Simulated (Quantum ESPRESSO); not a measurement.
## TlBi under changes of volume

One of the cells (31.801 Å³/atom); the others are scaled copies at fixed shape and fractional positions:

```
Bi Tl
1.0
     3.99171    0.00000    0.00000
     0.00000    3.99171    0.00000
     0.00000    0.00000    3.99171
Bi Tl
1 1
Direct
  0.50000 0.50000 0.50000
  0.00000 0.00000 0.00000
```

The cell comes from a database or a generator and needn't be the stable form of this composition.

```yaml
Program: Quantum ESPRESSO 7.5
Functional: PBE
Potentials_or_basis: SSSP 1.3 efficiency PBE
Cutoff: 748 eV
Density_cutoff: 5987 eV
k_mesh: 7 × 7 × 7
Occupations: fermi-dirac, width 0.05 eV
Spin: no spin polarisation
```

```csv
volume (Å³/atom),energy over the lowest point (meV/atom),pressure (GPa)
29.893,12.41,2.1
30.529,4.70,1.1
31.165,0.73,0.3
31.801,0.00,-0.5
32.437,2.16,-1.1
33.073,6.81,-1.7
33.710,?,?
```

Problem. What does the run at 33.710 Å³/atom give?

Solution. Energy over the lowest point 13.65 meV/atom; pressure -2.2 GPa.

Worked out: A Birch-Murnaghan fit of order 3 (a polynomial in V^(-2/3)) to the other rows has its minimum at 31.63 Å³/atom with B0 = V·E''(V) = 37 GPa and B' = 5.6. It gives 13.67 meV/atom at 33.710 Å³/atom, against the run's 13.65, and -dE/dV = -2.0 GPa, against -2.2.

Energies are extrapolated to zero smearing.

Timing: 7 timed runs behind this (PBE single point; inputs of 2 atoms) took 28 to 35 s of wall time each (median 32 s), on one thread of Arm Neoverse V1. Launch command: `OMP_NUM_THREADS=1 pw.x -in pw.in > pw.out`. The hosts were shared with other jobs, which can slow a run.
